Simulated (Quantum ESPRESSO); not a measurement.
ZnCdSeS under changes of volume

One of the cells (24.940 Å³/atom); the others are scaled copies at fixed shape and fractional positions:

```
Cd Se Zn S
1.0
     4.10752    0.00000    0.00000
    -2.05376    3.55722    0.00000
     0.00000    0.00000    6.82765
Cd Se Zn S
1 1 1 1
Direct
  0.00000 0.00000 0.51697
  0.33333 0.66667 0.35357
  0.33333 0.66667 0.98950
  0.00000 0.00000 0.89196
```

The cell comes from a database or a generator and needn't be the stable form of this composition.

```yaml
Program: Quantum ESPRESSO 7.5
Functional: PBE
Potentials_or_basis: SSSP 1.3 efficiency PBE
Cutoff: 816 eV
Density_cutoff: 6531 eV
k_mesh: 8 × 8 × 4
Occupations: fermi-dirac, width 0.05 eV
Spin: no spin polarisation
```

```csv
volume (Å³/atom),energy over the lowest point (meV/atom),pressure (GPa),gap on the mesh (eV)
23.444,?,?,?
23.943,5.01,2.0,0.68
24.442,0.65,0.8,0.62
24.940,0.00,-0.4,0.57
25.439,2.68,-1.4,0.51
25.938,8.32,-2.3,0.46
26.437,16.62,-3.1,0.41
```

Problem. What does the run at 23.444 Å³/atom give?

Solution. Energy over the lowest point 13.53 meV/atom; pressure 3.4 GPa; gap on the mesh 0.74 eV.

Worked out: A Birch-Murnaghan fit of order 3 (a polynomial in V^(-2/3)) to the other rows has its minimum at 24.78 Å³/atom with B0 = V·E''(V) = 55 GPa and B' = 4.6 at fixed shape and positions, which overstates the stiffness. It gives 13.54 meV/atom at 23.444 Å³/atom, against the run's 13.53, and -dE/dV = 3.5 GPa, against 3.4. A straight line through the other rows of the gap, of slope -2.73 eV per unit of ln V (its deformation potential), extrapolates to 0.74 eV, against the run's 0.74.

Energies are extrapolated to zero smearing.

Spin-orbit coupling on Cd, Se is left out.

Run times: 7 timed runs behind this (PBE single point; inputs of 4 atoms) took 86 s to 1.8 min of wall time each (median 90 s), on 2 MPI ranks of Intel Xeon Platinum 8259CL (Skylake/Cascade Lake). Launch command: `OMP_NUM_THREADS=1 mpirun -n 2 pw.x -nk 2 -in pw.in > pw.out`. The hosts were shared, so the times are rough.
